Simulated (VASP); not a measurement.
Runs of VASP 6.6.1 on SnS2. Symmetry: P3m1, No. 156, trigonal system. Conventional cell: a = 3.598 Å, b = 3.598 Å, c = 5.494 Å, α = 90.00°, β = 90.00°, γ = 120.00°. Sn (site symmetry 3m) is surrounded by 6 S at 2.42 to 2.53 Å. Around S (site symmetry 3m) lie 3 Sn at 2.42 Å. Around S (site symmetry 3m) lie 3 Sn at 2.53 Å. 

| cell | further INCAR settings | gap on the mesh (eV) | pressure (GPa) | largest force (eV/Å) |
| --- | --- | --- | --- | --- |
| atom 2 (S) moved by (+0.000, -0.200) A along y and z | ALGO = Fast; EDIFF = 1e-06; NBANDS = 20 | (a) | 11.7 | 2.69 |
| atom 2 (S) moved by (+0.200, -0.200) A along y and z | ALGO = Fast; EDIFF = 1e-07; NBANDS = 20 | 1.11 | 13.1 | 3.88 |
| atom 2 (S) moved by (-0.200, +0.000) A along y and z | ALGO = Fast; EDIFF = 1e-06; NBANDS = 20 | 0.84 | (b) | 1.01 |
| atom 2 (S) moved by (-0.200, -0.200) A along y and z | ALGO = Fast; EDIFF = 1e-07; NBANDS = 20 | 0.96 | 12.7 | 3.36 |

Alike in all rows: task single point; level PBEsol; potentials or basis VASP PAW PBE potentials, release 64 (Sn_d, S); no spin polarisation; k mesh 9 × 9 × 6; cutoff (eV) 520; smearing gaussian 0.05 eV.

Task: Fill in the values left out.

Result: (a) 1.20; (b) 6.2.

Caveats: the PAW data sets were made with another functional, which shifts forces and pressure a little; spin-orbit coupling is left out, which moves the levels of the heavy elements; an odd mesh through Γ misses points on the zone boundary, where band edges often lie.

A k mesh can miss the band edges, and the runs leave out spin-orbit coupling on Sn.

Run times: 4 timed runs behind this (PBEsol single point; inputs of 3 atoms) took 1.7 to 4.3 min of wall time each, on one MPI rank of Intel Xeon Platinum 8488C (Sapphire Rapids). Launch command: `mpirun -np 1 vasp_std > vasp.out`. The hosts were shared with other jobs, which can slow a run.
